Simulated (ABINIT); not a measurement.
TiAu:

```xyz
2
Lattice="2.9865 0.0000 0.0000 -1.4932 2.5864 0.0000 0.0000 0.0000 4.5540" Properties=species:S:1:pos:R:3 pbc="T T T"
Au    0.0000    1.7242    2.2770
Ti    0.0000    0.0000    0.0000
```

Measurements of this composition are mostly on another form, of space group No. 51.

| Property | Result |
| --- | --- |
| Program | ABINIT 10.8.3 (patched build) |
| Task | relaxation of cell and atoms |
| Functional | LDA |
| Potentials or basis | JTH PAW LDA v2.0 |
| Cutoff | 544 eV |
| k mesh | 10 × 10 × 6 |
| Occupations | fermi-dirac, width 0.05 eV |
| Spin | no spin polarisation |

At the start: pressure -11.2 GPa; volume 17.59 Å³/atom.

Where does the relaxation end?

Over 10 steps the energy falls by 58.0 meV/atom and the volume is 16.02 Å³/atom (-8.9 %); space group P-6m2 (No. 187, to 0.05 Å).

The path:
| step | energy change (eV) | largest force (eV/Å) | pressure (GPa) | volume (Å³) |
| --- | --- | --- | --- | --- |
| 1 | 0.0000 | 0.0000 | -11.16 | 35.18 |
| 2 | -0.0684 | 0.0000 | -7.12 | 33.99 |
| 3 | -0.1055 | 0.0000 | 1.16 | 32.14 |
| 4 | -0.1071 | 0.0000 | -0.07 | 32.36 |
| 5 | -0.1083 | 0.0000 | -0.48 | 32.41 |
| 6 | -0.1131 | 0.0000 | -1.31 | 32.42 |
| 7 | -0.1154 | 0.0000 | -0.98 | 32.22 |
| 8 | -0.1160 | 0.0000 | -0.41 | 32.12 |
| 9 | -0.1161 | 0.0000 | 0.05 | 32.03 |
| 10 | -0.1161 | 0.0000 | 0.00 | 32.04 |

Final structure:
```yaml
crystal:
  lattice:
    - [2.84816, 0.00000, 0.00000]
    - [-1.42408, 2.46658, 0.00000]
    - [0.00000, 0.00000, 4.56121]
  atoms:
    - { symbol: Au, position: [0.33333, 0.66667, 0.50000] }
    - { symbol: Ti, position: [0.00000, 0.00000, 0.00000] }
```

The LDA cell relaxation behind this (2 atoms in its input) needed 6.7 min of wall time on one thread of Intel Xeon Platinum 8488C (Sapphire Rapids). The command was `abinit run.abi > log 2>&1`. The host was shared with other jobs.
